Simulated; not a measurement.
LiH₂N, one structure, two calculations

Cell: an entry of the Crystallography Open Database (COD), ions relaxed with PBE at fixed cell.

Space group I-4 (No. 82); a = 5.0431, c = 10.2262 Å.

```
site  Wyckoff  site symmetry       x       y       z
 Li1       4f            2..  0.0000  0.5000  0.9945
 Li3       2a           -4..  0.0000  0.0000  0.0000
 Li4       2d           -4..  0.5000  0.0000  0.2500
  H5       8g              1  0.0907  0.1605  0.3763
  H9       8g              1  0.2707  0.3797  0.3061
   N       8g              1  0.2716  0.2523  0.3846
```

One atom of each set is listed; the run and its k-mesh use a cell of 16 atoms with edges of 6.23, 6.23, 6.23 Å.

First run. All values are calculated (DFT, PBE, plane waves and PAW, scalar-relativistic, 420 eV cutoff, Γ-centred 8×8×8 k-points, Fermi–Dirac smearing 0.02 eV), not measured.

| site | V_zz (10²¹ V/m²) | η |
| --- | --- | --- |
| Li1 | 0.11 | 0.88 |
| Li3 | 0.16 | 0.00 |
| Li4 | -0.10 | 0.00 |
| H5 | 3.71 | 0.10 |
| H9 | 3.65 | 0.11 |
| N | -6.98 | 0.86 |

Second run. The same atoms and settings, except that the functional is r2SCAN and the cutoff is 500 eV.

(1) Given the first result, estimate the second.

Answers

(1) 

```json
{"site": "Li1", "V_zz": "0.10", "η": "0.89", "change of V_zz": "-0.01"}
{"site": "Li3", "V_zz": "0.15", "η": "0.00", "change of V_zz": "-0.01"}
{"site": "Li4", "V_zz": "-0.090", "η": "0.00", "change of V_zz": "+0.01"}
{"site": "H5", "V_zz": "3.68", "η": "0.10", "change of V_zz": "-0.03"}
{"site": "H9", "V_zz": "3.61", "η": "0.11", "change of V_zz": "-0.04"}
{"site": "N", "V_zz": "-7.34", "η": "0.85", "change of V_zz": "-0.36"}
```

The largest change of V_zz is on N, from -6.98 to -7.34. In per cent, |V_zz| changes by -1 on H, +5 on N (all sites that start above 0.5).

With these PAW files V_zz is typically within 2 to 3 % of all-electron values, but misses above 10 % occur on Li. The entry's hydrogen positions were far off; the other atoms hardly move on relaxation.
For the second run: The largest force is 0.3 eV/Å, so the atoms aren't at the calculated equilibrium and relaxing them would move these values.

Time and hardware: of two timed runs behind this (inputs of 16 atoms), the shorter took 2.3 min of wall time and the longer 4.9 min, on one thread of Arm Neoverse N1. Launch command: `dft run input.yaml --threads 1 --pin off --max-ram 2560MiB --backend cpu --events-out ev --progress --plain --runs-dir out`. The hosts were shared, and the program was a development build.
